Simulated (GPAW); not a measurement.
SrSi:

```
Sr Si
1.0
     2.41500   -5.66500    0.00000
     2.41500    5.66500    0.00000
     0.00000    0.00000    4.04000
Sr Si
2 2
Cartesian
  2.4150 1.5862 1.0100
  2.4150 -1.5862 3.0300
  2.4150 4.9172 1.0100
  2.4150 -4.9172 3.0300
```

Base run:

```yaml
Program: GPAW 26.7.0
Functional: LDA
Potentials_or_basis: the program's PAW data sets (release 1.2.1) made for this functional
Cutoff: 450 eV
Basis: pw
k_mesh: 5 × 5 × 5
Occupations: fermi-dirac, width 0.05 eV
Spin: no spin polarisation
```

Its results: band gap on the k mesh none (metal or under the smearing width); pressure -3.0 GPa; largest force 0.310 eV/Å.

**Question.** The run is repeated on the same cell with these changes: functional from LDA to PBEsol; potentials or basis from the program's PAW data sets (release 1.2.1) made for this functional to PAW data sets generated in the run's folder for this functional. What comes out?

**Answer.** Band gap on the k mesh none (metal or under the smearing width); pressure -1.5 GPa; largest force 0.294 eV/Å.

Caveats: the cutoff is short for stress and forces, so pressures can be off by a GPa or more.

Wall times with 4 atoms in the input: LDA single point, 15 s; PBEsol single point, 17 s. They ran on one thread of AMD EPYC 9R45 (Zen 5). Each time covers all that its run computed. The hosts were shared with other jobs, which can slow a run.
